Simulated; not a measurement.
All cells below were computed with r2SCAN (plane-wave PAW, no spin polarisation, atoms fixed as given).

Task: Rank them by formation energy per atom at these unrelaxed geometries, against the elements' usual phases, most negative first.
A.
Cs2ReCl6 (500 eV, 6×6×6 mesh on the cell that ran, as a rule the primitive one, gaussian 0.0637 eV)
Space group Fm-3m (No. 225). a = 10.237 Å, b = 10.237 Å, c = 10.237 Å, α = 90.00°, β = 90.00°, γ = 90.00°
```json
{"atom": "Re", "site": "4a", "symmetry": "m-3m", "x": "0.0000", "y": "0.0000", "z": "0.0000"}
{"atom": "Cs", "site": "8c", "symmetry": "-43m", "x": "0.2500", "y": "0.7500", "z": "0.7500"}
{"atom": "Cl", "site": "24e", "symmetry": "4m.m", "x": "0.2400", "y": "0.0000", "z": "0.0000"}
```
B.
Zn3Sb2 (500 eV, 5×5×3 mesh on the cell that ran, as a rule the primitive one, fermi-dirac 0.1 eV)
```
CELL_PARAMETERS angstrom
4.63126 -0.00078 0.00027
-2.31631 4.01124 0.00046
0.00043 0.00109 7.32183
ATOMIC_POSITIONS crystal
Zn 0.35840 0.70573 0.63931
Zn 0.67474 0.33192 0.38499
Sb 0.29878 0.66220 0.22384
Sb 0.66494 0.34961 0.76543
Zn 0.99496 0.01211 0.01684
```
C.
Zr2Si (500 eV, 8×8×8 mesh on the cell that ran, as a rule the primitive one, gaussian 0.0236 eV)
```
Si Zr
1.0
    -3.33585    3.33585    2.72302
     3.33585   -3.33585    2.72302
     3.33585    3.33585   -2.72302
Si Zr
2 4
Direct
  0.25000 0.25000 0.00000
  0.75000 0.75000 0.00000
  0.66700 0.16700 0.83400
  0.16700 0.33300 0.50000
  0.33300 0.83300 0.16600
  0.83300 0.66700 0.50000
```

Result: A (-1.44 eV), C (-0.79 eV), B (0.20 eV).

Origins: Zr2Si, a database entry at a rescaled volume; Cs2ReCl6, a known structure type with other elements, at an estimated volume; Zn3Sb2, a known structure type with other elements, at an estimated volume. Caveats for one or more cells: many states at the Fermi level without spin polarisation, so a magnetic state may lie lower; the Fermi level lies in a narrow band between gaps, which spin or distortion may split; correlation that this level lacks may open a gap in such a compound; the k mesh is coarse if the cell is a metal.

Run times: 3 timed runs behind this (inputs of 5 to 9 atoms) took 53 s to 1.9 min of wall time each, on one thread of Arm Neoverse V2 (where recorded). Launch command of the longest: `dft run input.yaml --threads 1 --pin off --max-ram 2560MiB --backend cpu --events-out ev --progress --plain --runs-dir out`. Some hosts were shared, so the times are rough. The program was a development build.
